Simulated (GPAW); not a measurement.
Crystal: GaAs.

```xyz
4
Lattice="3.9936 0.0000 0.0000 -1.9968 3.4586 0.0000 0.0000 0.0000 6.5861" Properties=species:S:1:pos:R:3 pbc="T T T"
As    1.9968    1.1529    5.7564
As    0.0000    2.3057    2.4633
Ga    1.9968    1.1529    3.2929
Ga    0.0000    2.3057    6.5860
```

Measurements of this composition are mostly on another form, of space group No. 216.

Base run:

- Program: GPAW 26.7.0
- Functional: AM05
- Potentials or basis: PAW data sets generated in the run's folder for this functional
- Cutoff: 500 eV
- Basis: pw
- k mesh: 6 × 6 × 4
- Occupations: fermi-dirac, width 0.001 eV
- Spin: no spin polarisation

Its results: band gap on the k mesh 0.52 eV, direct; electronic dielectric tensor (diagonal) 17.88, 17.88, 14.90.

Task: The run is repeated on the same cell with these changes: functional from AM05 to LDA; potentials or basis from PAW data sets generated in the run's folder for this functional to the program's PAW data sets (release 1.2.1) made for this functional. What comes out?

Result: Band gap on the k mesh 0.31 eV, direct; electronic dielectric tensor (diagonal) 42.54, 42.54, 21.75.

Caveats: the gap is small at this level, which inflates the dielectric constant; the long-wavelength limit can be off by a per cent or two; an odd mesh through Γ misses points on the zone boundary, where band edges often lie.

Timing: of two timed runs behind this (inputs of 4 atoms), the shorter needed 2.7 min of wall time and the longer 2.8 min, on one thread of Intel Xeon at 2.6 GHz (Ice Lake). The hosts were shared with other jobs.
